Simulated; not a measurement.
Method: DFT PBE, scalar-relativistic, plane waves, PAW.

Structure of In2Te3:

```
CELL_PARAMETERS angstrom
-2.22989 6.70028 3.19859
2.22989 -6.70028 3.19859
2.22989 6.70028 -3.19859
ATOMIC_POSITIONS crystal
In 0.39990 0.23948 0.16043
In 0.07905 0.23948 0.83957
Te 0.67829 0.02719 0.65110
Te 0.96682 0.96682 0.00000
Te 0.37609 0.02719 0.34890
```

Settings: cutoff 420 eV, Γ-centred mesh 10×10×10 on the computed 5-atom cell, Gaussian smearing of 0.01 eV; no spin polarisation.

Levels along Γ–X–F0 | Σ0–Γ–Λ0 | G0–X | Γ–R–W–S–Γ–T–W, in eV from a zero inside the gap, sorted by energy at each point. Points in fractions of the primitive reciprocal vectors: Γ (0.000 0.000 0.000), X (0.500 -0.500 0.500), F0 (0.278 -0.278 0.722), Σ0 (-0.278 0.278 0.278), Λ0 (0.307 0.307 -0.307), G0 (0.693 -0.307 0.307), R (0.000 0.500 0.000), W (0.250 0.250 0.250), S (0.500 0.000 0.000), T (0.000 0.000 0.500).
| point | k (1/Å, with 2π) | band 34 | band 35 | band 36 | band 37 | band 38 | band 39 | band 40 |
| --- | --- | --- | --- | --- | --- | --- | --- | --- |
| Γ | 0.000 | -1.80 | -0.81 | -0.80 | -0.12 | 0.05 | 1.68 | 2.73 |
| - | 0.067 | -1.77 | -0.97 | -0.83 | -0.11 | 0.19 | 1.66 | 2.74 |
| - | 0.134 | -1.71 | -1.32 | -0.92 | -0.10 | 0.43 | 1.61 | 2.64 |
| - | 0.201 | -1.70 | -1.64 | -1.06 | -0.09 | 0.65 | 1.53 | 2.32 |
| - | 0.268 | -2.05 | -1.57 | -1.25 | -0.08 | 0.81 | 1.40 | 1.97 |
| - | 0.335 | -2.34 | -1.51 | -1.47 | -0.07 | 0.86 | 1.26 | 1.72 |
| - | 0.402 | -2.27 | -1.69 | -1.47 | -0.06 | 0.78 | 1.22 | 1.58 |
| X | 0.469 | -2.13 | -1.82 | -1.46 | -0.05 | 0.71 | 1.24 | 1.53 |
| - | 0.558 | -2.13 | -1.82 | -1.56 | -0.15 | 0.77 | 1.31 | 1.67 |
| - | 0.648 | -2.14 | -1.82 | -1.78 | -0.37 | 0.86 | 1.36 | 2.08 |
| - | 0.737 | -2.23 | -1.91 | -1.85 | -0.64 | 0.95 | 1.24 | 2.50 |
| - | 0.827 | -2.39 | -1.92 | -1.90 | -0.93 | 1.00 | 1.02 | 2.31 |
| - | 0.916 | -2.48 | -2.03 | -1.83 | -1.18 | 0.80 | 1.09 | 2.13 |
| - | 1.006 | -2.53 | -2.18 | -1.73 | -1.41 | 0.71 | 1.16 | 1.99 |
| F0 | 1.095 | -2.59 | -2.35 | -1.59 | -1.58 | 0.75 | 1.25 | 1.94 |
| Σ0 | 1.095 | -2.59 | -2.35 | -1.59 | -1.58 | 0.75 | 1.25 | 1.94 |
| - | 1.207 | -2.60 | -2.52 | -1.73 | -1.38 | 0.96 | 1.34 | 2.01 |
| - | 1.319 | -2.79 | -2.25 | -1.72 | -1.19 | 1.30 | 1.39 | 2.25 |
| - | 1.431 | -2.87 | -1.86 | -1.54 | -1.03 | 1.34 | 1.72 | 2.62 |
| - | 1.542 | -2.76 | -1.45 | -1.22 | -0.92 | 1.18 | 2.10 | 2.92 |
| - | 1.654 | -2.44 | -1.09 | -0.85 | -0.83 | 0.87 | 2.20 | 2.95 |
| - | 1.766 | -2.02 | -0.87 | -0.81 | -0.43 | 0.43 | 1.89 | 2.84 |
| Γ | 1.878 | -1.80 | -0.81 | -0.80 | -0.12 | 0.05 | 1.68 | 2.73 |
| - | 1.964 | -1.80 | -1.05 | -0.85 | -0.15 | 0.29 | 1.66 | 2.71 |
| - | 2.050 | -1.81 | -1.47 | -0.98 | -0.24 | 0.71 | 1.57 | 2.63 |
| - | 2.136 | -1.89 | -1.83 | -1.16 | -0.34 | 1.08 | 1.40 | 2.50 |
| - | 2.222 | -2.07 | -1.88 | -1.36 | -0.41 | 1.12 | 1.30 | 2.36 |
| - | 2.308 | -1.98 | -1.96 | -1.52 | -0.43 | 0.80 | 1.28 | 2.26 |
| - | 2.395 | -1.85 | -1.74 | -1.55 | -0.40 | 0.51 | 1.10 | 2.15 |
| Λ0 | 2.481 | -1.73 | -1.52 | -1.49 | -0.33 | 0.38 | 0.88 | 1.99 |
| G0 | 2.481 | -1.73 | -1.52 | -1.49 | -0.33 | 0.38 | 0.88 | 1.99 |
| - | 2.535 | -1.67 | -1.57 | -1.40 | -0.27 | 0.41 | 0.78 | 1.88 |
| - | 2.589 | -1.67 | -1.60 | -1.38 | -0.22 | 0.54 | 0.71 | 1.77 |
| - | 2.643 | -1.81 | -1.55 | -1.43 | -0.16 | 0.68 | 0.71 | 1.68 |
| - | 2.697 | -1.94 | -1.53 | -1.51 | -0.12 | 0.69 | 0.90 | 1.61 |
| - | 2.752 | -2.04 | -1.66 | -1.48 | -0.08 | 0.70 | 1.07 | 1.56 |
| - | 2.806 | -2.11 | -1.77 | -1.46 | -0.06 | 0.71 | 1.20 | 1.53 |
| X | 2.860 | -2.13 | -1.82 | -1.46 | -0.05 | 0.71 | 1.24 | 1.53 |
| Γ | 2.860 | -1.80 | -0.81 | -0.80 | -0.12 | 0.05 | 1.68 | 2.73 |
| - | 2.983 | -1.99 | -1.01 | -0.84 | -0.32 | 0.45 | 1.83 | 2.81 |
| - | 3.105 | -2.39 | -1.38 | -0.94 | -0.48 | 0.83 | 2.01 | 3.00 |
| - | 3.228 | -2.49 | -1.66 | -1.07 | -0.62 | 0.90 | 1.74 | 2.97 |
| - | 3.351 | -2.34 | -1.71 | -1.20 | -0.73 | 0.77 | 1.41 | 2.70 |
| - | 3.473 | -2.37 | -1.68 | -1.31 | -0.79 | 0.60 | 1.39 | 2.60 |
| - | 3.596 | -2.57 | -1.71 | -1.39 | -0.84 | 0.52 | 1.67 | 2.80 |
| R | 3.719 | -2.71 | -1.74 | -1.42 | -0.87 | 0.50 | 1.88 | 3.03 |
| - | 3.752 | -2.71 | -1.74 | -1.44 | -0.87 | 0.53 | 1.87 | 3.04 |
| - | 3.786 | -2.74 | -1.75 | -1.49 | -0.87 | 0.60 | 1.84 | 3.06 |
| - | 3.819 | -2.77 | -1.80 | -1.53 | -0.88 | 0.70 | 1.80 | 3.08 |
| - | 3.853 | -2.75 | -1.91 | -1.54 | -0.88 | 0.82 | 1.75 | 3.12 |
| - | 3.886 | -2.65 | -2.04 | -1.53 | -0.89 | 0.93 | 1.69 | 3.16 |
| - | 3.920 | -2.52 | -2.19 | -1.53 | -0.89 | 1.02 | 1.64 | 3.21 |
| W | 3.953 | -2.41 | -2.30 | -1.52 | -0.89 | 1.06 | 1.61 | 3.23 |
| - | 4.054 | -2.37 | -2.33 | -1.52 | -0.87 | 1.09 | 1.62 | 3.19 |
| - | 4.154 | -2.41 | -2.24 | -1.51 | -0.82 | 1.18 | 1.62 | 3.15 |
| - | 4.255 | -2.37 | -2.05 | -1.50 | -0.77 | 1.34 | 1.56 | 3.12 |
| - | 4.356 | -2.17 | -1.85 | -1.52 | -0.72 | 1.37 | 1.52 | 3.13 |
| - | 4.456 | -1.99 | -1.71 | -1.58 | -0.62 | 1.02 | 1.60 | 2.95 |
| - | 4.557 | -1.91 | -1.74 | -1.59 | -0.49 | 0.62 | 1.53 | 2.64 |
| S | 4.657 | -1.89 | -1.84 | -1.57 | -0.41 | 0.41 | 1.46 | 2.56 |
| - | 4.735 | -1.89 | -1.86 | -1.53 | -0.40 | 0.53 | 1.44 | 2.56 |
| - | 4.813 | -2.13 | -1.81 | -1.37 | -0.38 | 0.80 | 1.36 | 2.56 |
| - | 4.891 | -2.20 | -1.78 | -1.18 | -0.34 | 1.02 | 1.29 | 2.59 |
| - | 4.968 | -1.85 | -1.77 | -1.02 | -0.27 | 0.88 | 1.45 | 2.63 |
| - | 5.046 | -1.78 | -1.43 | -0.90 | -0.20 | 0.58 | 1.59 | 2.69 |
| - | 5.124 | -1.79 | -1.02 | -0.83 | -0.14 | 0.25 | 1.66 | 2.72 |
| Γ | 5.202 | -1.80 | -0.81 | -0.80 | -0.12 | 0.05 | 1.68 | 2.73 |
| - | 5.308 | -1.98 | -0.87 | -0.86 | -0.38 | 0.41 | 1.85 | 2.83 |
| - | 5.414 | -2.33 | -1.06 | -1.01 | -0.66 | 0.86 | 2.13 | 2.91 |
| - | 5.520 | -2.63 | -1.37 | -1.25 | -0.90 | 1.20 | 2.08 | 2.84 |
| - | 5.626 | -2.73 | -1.72 | -1.53 | -1.11 | 1.30 | 1.85 | 2.50 |
| - | 5.732 | -2.60 | -2.05 | -1.74 | -1.32 | 1.08 | 1.78 | 2.04 |
| - | 5.838 | -2.48 | -2.28 | -1.84 | -1.52 | 0.82 | 1.69 | 1.84 |
| T | 5.944 | -2.46 | -2.31 | -1.84 | -1.63 | 0.71 | 1.59 | 1.83 |
| - | 6.014 | -2.48 | -2.31 | -1.83 | -1.60 | 0.77 | 1.63 | 1.79 |
| - | 6.084 | -2.50 | -2.32 | -1.78 | -1.51 | 0.92 | 1.62 | 1.85 |
| - | 6.154 | -2.52 | -2.33 | -1.72 | -1.35 | 1.11 | 1.47 | 2.10 |
| - | 6.225 | -2.50 | -2.32 | -1.65 | -1.18 | 1.30 | 1.31 | 2.42 |
| - | 6.295 | -2.46 | -2.31 | -1.59 | -1.03 | 1.17 | 1.46 | 2.78 |
| - | 6.365 | -2.42 | -2.30 | -1.54 | -0.93 | 1.09 | 1.57 | 3.10 |
| W | 6.435 | -2.41 | -2.30 | -1.52 | -0.89 | 1.06 | 1.61 | 3.23 |

Spin-orbit coupling is left out, which matters for the bands of heavy elements.

The PBE single point behind this (5 atoms in its input) took 11 min of wall time on one thread (processor not recorded). The program was a development build.
